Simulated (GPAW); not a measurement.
Ti3Sn:

```
Sn Ti
1.0
     0.00000    3.30520    3.30520
     3.30520    0.00000    3.30520
     3.30520    3.30520    0.00000
Sn Ti
1 3
Direct
  0.50000 0.50000 0.50000
  0.00000 0.00000 0.00000
  0.25000 0.25000 0.25000
  0.75000 0.75000 0.75000
```

Measurements of this composition are mostly on another form, of space group No. 194.

```yaml
Program: GPAW 26.7.0
Task: single point
Functional: PBEsol
Potentials_or_basis: PAW data sets generated in the run's folder for this functional
Cutoff: 600 eV
Basis: pw
k_mesh: 7 × 7 × 7
Occupations: fermi-dirac, width 0.05 eV
Spin: no spin polarisation
```

On this cell: pressure -5.6 GPa; largest force zero by symmetry; band gap on the k mesh none (metal or under the smearing width).

The same run follows on a disturbed copy (atoms moved at random, drawn with an rms of 0.05 Å):

```
Sn Ti
1.0
     0.00000    3.30520    3.30520
     3.30520    0.00000    3.30520
     3.30520    3.30520    0.00000
Sn Ti
1 3
Direct
  0.49800 0.49718 0.48806
  0.00255 0.00342 0.00526
  0.26602 0.25099 0.23679
  0.75808 0.74415 0.74440
```

What does the disturbed cell give?

The energy (extrapolated to zero smearing) moves by +8.5 meV/atom; pressure -5.4 GPa; largest force 0.622 eV/Å; band gap on the k mesh none (metal or under the smearing width).

Forces on the atoms (eV/Å):
```
Sn   0.113  0.466  0.397
Ti  -0.254 -0.063  0.047
Ti   0.048 -0.213 -0.340
Ti   0.094 -0.190 -0.104
```

Stress tensor (GPa, compression positive):
```
-5.37  0.71  0.02
 0.71 -5.35  0.09
 0.02  0.09 -5.43
```

Timing: of two timed runs behind this (PBEsol single point; inputs of 4 atoms), the shorter took 52 s of wall time and the longer 7.5 min, on one thread of Arm Neoverse V2. The hosts were shared with other jobs, which can slow a run.
